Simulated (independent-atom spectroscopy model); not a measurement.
Simulated microprobe data: single-scattering Monte Carlo (8000 tracks, Dirac elastic cross sections, Joy-Luo stopping), k-ratios against notional pure-element standards, absorption on the way out, no fluorescence or Coster-Kronig feeding. H to Be give no line.

Question: At 25 keV and take-off angle 40° a compound of density 4.969 g/cm³ gives the k-ratios Ca Kα 0.161, Ag Lα 0.549, P Kα 0.128. It holds only these elements. What is its simplest formula?

Answer: The composition follows by iterating the matrix correction: CaAgP, with mass fractions Ca 22.4 %, Ag 60.3 %, P 17.3 %. The matrix corrections, mass fraction over k-ratio, are Ca 1.39, Ag 1.10, P 1.35; the escaping fractions of the generated X-rays are Ca 0.60, Ag 0.73, P 0.56.

Run: 1.1 s of CPU time on 1 thread of Intel(R) Xeon(R) Processor @ 2.60GHz (shared host), peak memory 0.87 GiB. The time includes the standards where they had not yet been cached.
